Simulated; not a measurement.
Runs of the program on MnBr2. The structure is trigonal, space group P-3m1 (No. 164). Conventional cell: a = 3.820 Å, b = 3.820 Å, c = 6.190 Å, α = 90.00°, β = 90.00°, γ = 120.00°. Around Br (site symmetry 3m) lie 3 Mn at 2.69 Å. Around Mn (site symmetry -3m) lie 6 Br at 2.69 Å.

```csv
task,level,cutoff (eV),points for each segment of the path,gap on the mesh (eV),pressure (GPa),moment (μB),V0 of scaled cells (Å³/atom),B0 (GPa),largest force (eV/Å)
band structure,PBEsol,420,14,1.36,(b),5.00,-,-,(c)
equation of state,r2SCAN,500,-,-,-,-,26.40,(a),-
band structure,LDA,420,14,1.10,-3.5,5.00,-,-,0.55
equation of state,PBEsol,420,-,-,-,-,25.25,47,-
band structure,r2SCAN,500,14,2.52,0.6,5.00,-,-,0.24
```

Alike in all rows: potentials or basis built-in PAW; spin collinear, ferromagnetic start; cell as given; k mesh 8 × 8 × 5; smearing fermi-dirac 0.05 eV.

Q: Fill in the values left out.

A: (a) 46; (b) -1.4; (c) 0.40.

Caveats: the cell's inner coordinates are idealised or old, which leaves forces on the atoms; the PAW data sets come from PBE, with cores solved anew for the run's functional, which leaves a small shift of forces and pressure (some runs); this functional lacks dispersion, which binds the layers, so the pressure and a relaxed spacing across them are unreliable (some runs); the magnetic or orbital state may not be the lowest (some runs); the cell was scaled at fixed shape and fractional positions, which overstates the stiffness of a crystal with free parameters, most of all of layers and chains (some runs); the PAW data sets were made with another functional, which shifts forces and pressure a little (some runs).

A k mesh can miss the band edges, and the runs leave out spin-orbit coupling on Br.

Runs at the PBE level aren't shown here.

Wall time of the runs with 3 atoms in the input: PBEsol band structure, 15 s on 2 threads; LDA band structure, 23 s on one thread; r2SCAN equation of state, 41 s on 2 threads; r2SCAN band structure, 51 s on 2 threads; PBEsol equation of state, 58 s on 2 threads. They ran on various AMD EPYC and Intel Xeon processors. The times give a sense of scale, and aren't a controlled comparison. The hosts were shared, and the program was a development build.
